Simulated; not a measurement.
A crystal relaxed with r2SCAN in a plane-wave code has space group P-3m1 (No. 164) and a = 4.486 Å, c = 7.756 Å.

```json
{"atom": "Ba", "site": "1a", "x": "0.0000", "y": "0.0000", "z": "0.0000"}
{"atom": "Mg", "site": "2d", "x": "0.6667", "y": "0.3333", "z": "0.3774"}
{"atom": "Xx", "site": "2d", "x": "0.6667", "y": "0.3333", "z": "0.7257"}
```

r2SCAN gives an indirect gap of 1.44 eV, from Γ to M; the least direct gap is 2.03 eV at Γ. With HSE06 the valence top lies at Γ and the conduction bottom at M, 1.67 eV higher; the smallest vertical gap, at Γ, is 2.16 eV. Meshes: r2SCAN 6×6×4, HSE06 6×6×2. r2SCAN's ε∞ is 7.7 along x and y, 8.0 along z.

Q: Which element is Xx?
A. As
B. N
C. P
D. Sb

A: A. Xx is As: BaMg2As2 (P-3m1) from a database of computed structures. Ba is surrounded by 6 As at 3.35 Å; Mg is surrounded by 4 As at 2.70–2.71 Å; As is surrounded by 4 Mg at 2.70–2.71 Å and 3 Ba at 3.35 Å.

Spin-unpolarised throughout; all numbers are computed.

The runs are scalar-relativistic, without spin-orbit coupling.

The meshes of the hybrids are coarse, so their gaps aren't converged to the digits shown.

Time and hardware: 8 timed runs behind this (inputs of 5 atoms) took 1.7 s to 2.9 min of wall time each (median 11 s), on 4 threads of Intel Xeon Platinum 8488C (Sapphire Rapids). The hosts were shared with other jobs. The program was a development build.
